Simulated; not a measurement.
Crystal: NbMoW.

```
CELL_PARAMETERS angstrom
0.00000 2.27316 6.80817
1.60428 0.00000 6.80817
1.60428 2.27316 0.00000
ATOMIC_POSITIONS crystal
W 0.66307 0.66307 0.33693
Mo 0.00325 0.00325 0.99675
Nb 0.33368 0.33368 0.66632
```

The cell comes from a database or a generator and needn't be the stable form of this composition.

Base run:

| Item | Value |
| --- | --- |
| Program | unnamed code |
| Functional | LDA |
| Potentials or basis | all-electron LAPW, scalar-relativistic |
| Cutoff | 253 eV (chosen from the basis error) |
| Basis error allowed | 0.002 eV/atom |
| k mesh | 10 × 10 × 10 |
| Occupations | fermi-dirac, width 0.05 eV |
| Spin | no spin polarisation |

Its results: pressure -11.7 GPa; largest force 0.139 eV/Å.

**Question.** The run is repeated on the same cell with these changes: functional from LDA to r2SCAN. What comes out?

**Answer.** Pressure -2.3 GPa; largest force 0.158 eV/Å.

Wall times with 3 atoms in the input: LDA band structure, 2.1 min; r2SCAN band structure, 2.2 min. They ran on 2 threads of Arm Neoverse V2. This isn't a like-for-like benchmark. The hosts were shared, so the times are rough. The program was a development build.
